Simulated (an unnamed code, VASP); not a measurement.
# Two plane-wave programs on Cr

The input INCAR:

```
  ALGO = Fast
  EDIFF = 1E-6
  ENCUT = 520
  GGA = PE
  ISIF = 2
  ISMEAR = 0
  LASPH = T
  LCHARG = F
  LREAL = F
  LWAVE = F
  NBANDS = 12
  NELM = 100
  PREC = Accurate
  SIGMA = 0.15
```

KPOINTS

```
k-points
0
Gamma
  24 24 24
```

File POSCAR:

```
Cr
1.0
   -1.3265940000      1.3265940000      1.5573060000
    1.3265940000     -1.3265940000      1.5573060000
    1.3265940000      1.3265940000     -1.5573060000
Cr
1
Direct
    0.0000000000      0.0000000000      0.0000000000
```

Input for the unnamed code:

```yaml
crystal:
  lattice:
    - [-1.326594, 1.326594, 1.557306]
    - [1.326594, -1.326594, 1.557306]
    - [1.326594, 1.326594, -1.557306]
  atoms:
    - { symbol: Cr, position: [0.0, 0.0, 0.0] }
basis:
  ecutwfc: 420
kpoints:
  mp_grid: { grid: [24, 24, 24] }
hamiltonian:
  xc: pbe
scf:
  occupations: { method: gaussian, width: 0.15 }
output:
  forces: true
  stress: true
  eigenvalues: true
```

Change from the starting cell: strain -0.080 along x and y, +0.080 along z, atoms carried along.

Alike in both runs: task single point; functional PBE; k mesh 24 × 24 × 24; occupations gaussian, width 0.15 eV; no spin polarisation.

|  | VASP | unnamed code |
| --- | --- | --- |
| version | VASP 6.6.1 | unnamed code |
| potentials or method | VASP PAW PBE potentials, release 64 (Cr_pv) | scalar-relativistic, plane waves, PAW |
| plane-wave cutoff (eV) | 520 | 420 |
| valence electrons in the cell | 12 | 14 |

```csv
,VASP,unnamed code,unnamed code less VASP
gap on the k mesh at the Fermi level (eV),none,none,-
pressure (GPa),18.7,19.0,+0.25
largest component of the traceless stress (GPa),28.14,28.31,+0.173
```

A gap of «none» marks a metal or a gap that the smearing closes. The two sets of potentials don't hold the same shells in valence.

Caveats: so large a pressure means that the cell lies far from this level's equilibrium, or that cutoff or potentials fall short (VASP); the run has no spin polarisation. Spin polarisation is off, so any magnetic state and its effect on volume and gap are missing.

Run times:

|  | unnamed code | VASP |
| --- | --- | --- |
| wall time | 6.3 s | not given |
| run on | 1 thread | 1 core |
| processor | Arm Neoverse V2 | Intel Xeon 6975P-C (Granite Rapids) |
| launch command | `dft run input.yaml --threads 1 --pin off --max-ram 2560MiB --backend cpu --events-out ev --progress --plain --runs-dir out` | `mpirun -np 1 vasp_std > vasp.out` |

Each time is that of a single run on a host shared with other jobs, which can slow it. A time includes anything else that the run computed. The unnamed code was a development build.
